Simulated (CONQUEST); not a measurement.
**HgTe under changes of volume**

One of the cells (32.157 Å³/atom); the others are scaled copies at fixed shape and fractional positions:

```
Hg Te
1.0
     4.49720    0.00000    0.00000
     0.00000    4.49720    0.00000
     0.00000    0.00000    6.36000
Hg Te
2 2
Direct
  0.00000 0.00000 0.00000
  0.50000 0.50000 0.50000
  0.00000 0.00000 0.50000
  0.50000 0.50000 0.00000
```

Measurements of this composition are mostly on another form, of space group No. 216.

| Property | Result |
| --- | --- |
| Program | CONQUEST 1.3 |
| Functional | PBE |
| Potentials or basis | PseudoDojo NC PBE, DZP, grid of 48 × 48 × 60 points |
| k mesh | 6 × 6 × 4 |
| Occupations | fermi-dirac, width 0.05 eV |
| Spin | no spin polarisation |

| volume (Å³/atom) | energy over the lowest point (meV/atom) | pressure (GPa) |
| --- | --- | --- |
| 30.228 | 0.00 | -1.1 |
| 30.871 | 5.75 | -1.7 |
| 31.514 | ? | ? |
| 32.157 | 24.54 | -3.0 |
| 32.801 | 37.15 | -3.3 |
| 33.444 | 51.14 | -3.6 |
| 34.087 | 66.64 | -4.0 |

Task: What does the run at 31.514 Å³/atom give?

Result: Energy over the lowest point 13.86 meV/atom; pressure -2.3 GPa.

Worked out: A Birch-Murnaghan fit of order 3 (a polynomial in V^(-2/3)) to the other rows has its minimum at 29.40 Å³/atom, just outside them, with B0 = V·E''(V) = 42 GPa and B' = 5.8. It gives 14.05 meV/atom at 31.514 Å³/atom, against the run's 13.86, and -dE/dV = -2.4 GPa, against -2.3.

Energies are extrapolated to zero smearing.

Caveats: the basis of atomic orbitals isn't converged, which shifts pressures, moduli and gaps; the run breaks the cell's symmetry a little (some runs).

Run times: 7 timed runs behind this (PBE equation of state) took 36 to 43 s of wall time each (median 40 s), on one thread of Intel Xeon Platinum 8488C (Sapphire Rapids). Launch command: `Conquest`. The hosts were shared, so the times are rough.
